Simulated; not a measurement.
# SrBi3 (Pm-3m): equation of state with a fit in Python

Where is the equilibrium volume of SrBi3 (Pm-3m), and how stiff is it? A script is to give an equation of state with a fit; the system is SrBi3 (Pm-3m).

Program: an electronic-structure code, driven from Python. Level of theory: DFT PBEsol, plane waves, PAW. These are calculated values, not measurements.

## 1. Starting point

It takes space group Pm-3m (No. 221, cubic). Conventional cell: a = 5.052 Å, b = 5.052 Å, c = 5.052 Å, α = 90.00°, β = 90.00°, γ = 90.00°. Sr (site symmetry m-3m) has 12 Bi at 3.57 Å in its first shell of neighbours. Bi (site symmetry 4/mmm) is surrounded by 4 Sr at 3.57 Å and 8 Bi at 3.57 Å.

The script holds or builds the structure itself.

## 2. Script

The input, eos_srbi3.py:

```python
# -*- coding: utf-8 -*-
'''Energy against volume for SrBi3, with a fit.'''

import dft as az
import numpy as np

params = {
    'xc': 'pbesol',
    'smearing': 'fermi_dirac',
    'width_ev': 0.1,
    'cutoff': 500,
    'kmesh': (6, 6, 6),
}

VECTORS = np.array([
    [5.05222, 0.0, 0.0],
    [0.0, 5.05222, 0.0],
    [0.0, 0.0, 5.05222],
])
SITES = [
    ('Sr', [0.0, 0.0, 0.0]),
    ('Bi', [0.5, 0.5, 0.0]),
    ('Bi', [0.5, 0.0, 0.5]),
    ('Bi', [0.0, 0.5, 0.5]),
]


def crystal_on(cell):
    crystal = az.Crystal(lattice=az.Lattice.of(cell))
    for symbol, position in SITES:
        crystal = crystal.atom(symbol, position)
    return crystal

# uniform scaling of the cell
volumes, energies = [], []
for scale in np.linspace(0.94, 1.06, 7):
    cell = VECTORS * scale ** (1 / 3)
    calc = (
        crystal_on(cell).calculation()
        .functional(params['xc'])
        .occupations(params['smearing'], width=params['width_ev'])
        .basis(params['cutoff'])
        .kpoints(*params['kmesh'])
    )
    data = calc.run(threads=1).report
    volumes.append(abs(np.linalg.det(cell)) / len(SITES))
    energies.append(data['free_energy_ev'] / len(SITES))
    print(f'V = {volumes[-1]:8.4f} A^3/atom  F = {energies[-1]:.5f} eV/atom')

# third-order Birch-Murnaghan: a cubic in V^(-2/3)
x = np.array(volumes) ** (-2 / 3)
poly = np.polynomial.Polynomial.fit(x, energies, 3).convert()
roots = poly.deriv().roots()
x0 = min((r.real for r in roots if abs(r.imag) < 1e-9 and poly.deriv(2)(r.real) > 0), key=lambda r: abs(r - x.mean()))
v0 = x0 ** -1.5
b0 = 4 / 9 * poly.deriv(2)(x0) * v0 ** (-7 / 3) * 160.21766
b1 = 4 + 2 / 3 * x0 * poly.deriv(3)(x0) / poly.deriv(2)(x0)
print(f'V0 = {v0:.4f} A^3/atom, B0 = {b0:.1f} GPa, dB/dP = {b1:.2f}')
```

## 3. The run

Launch:

```console
> python eos_srbi3.py
```

Log:

```text
V =  30.3050 A^3/atom  F = -10055.06111 eV/atom
V =  30.9498 A^3/atom  F = -10055.06320 eV/atom
V =  31.5946 A^3/atom  F = -10055.06133 eV/atom
V =  32.2394 A^3/atom  F = -10055.05590 eV/atom
V =  32.8842 A^3/atom  F = -10055.04729 eV/atom
V =  33.5290 A^3/atom  F = -10055.03585 eV/atom
V =  34.1737 A^3/atom  F = -10055.02187 eV/atom
V0 = 30.9554 A^3/atom, B0 = 47.3 GPa, dB/dP = 4.41
```

Wall time 43 s (1 thread of Arm Neoverse V1, shared host); peak memory 0.48 GiB.

## 4. The runs side by side

From the records of these 7 runs:

```csv
run,volume (Å³/atom),energy from run 2 (meV/atom),SCF cycles,CPU time (s)
1,30.305,2.10,7,5.3
2,30.950,0.00,7,5.3
3,31.595,1.88,7,5.4
4,32.239,7.31,7,6.1
5,32.884,15.91,7,6.3
6,33.529,27.36,7,6.3
7,34.174,41.34,7,6.3
```

Energies are free energies F = E - TS of the smeared occupations. 

## 5. Results

| quantity | value |
| --- | --- |
| runs compared | 7 |
| range of energy | 41.34 meV/atom |
| lowest point, volume (Å³/atom) | 30.950 |
| equilibrium volume (fit) | 30.96 Å³/atom |
| bulk modulus (fit) | 47 GPa |

**Reading.** A third-order Birch-Murnaghan fit through the 7 points has its minimum at 30.96 Å³ an atom, 4.0 % below the typed cell, with a bulk modulus of 47 GPa and dB/dP = 4.4. From that minimum the energy rises by 2.1 meV an atom on the compressed side and 41.3 meV on the expanded side. The window is off centre, so dB/dP is rough. Reading the output:
- For a metal this k-point mesh is coarse: on a finer one energies can move by several to tens of meV an atom and pressures by half a GPa or more, differences at one mesh by less.
- Spin-orbit coupling, which matters for elements this heavy, is left out.
- This cell is a computed structure, which may not be the phase found in nature.
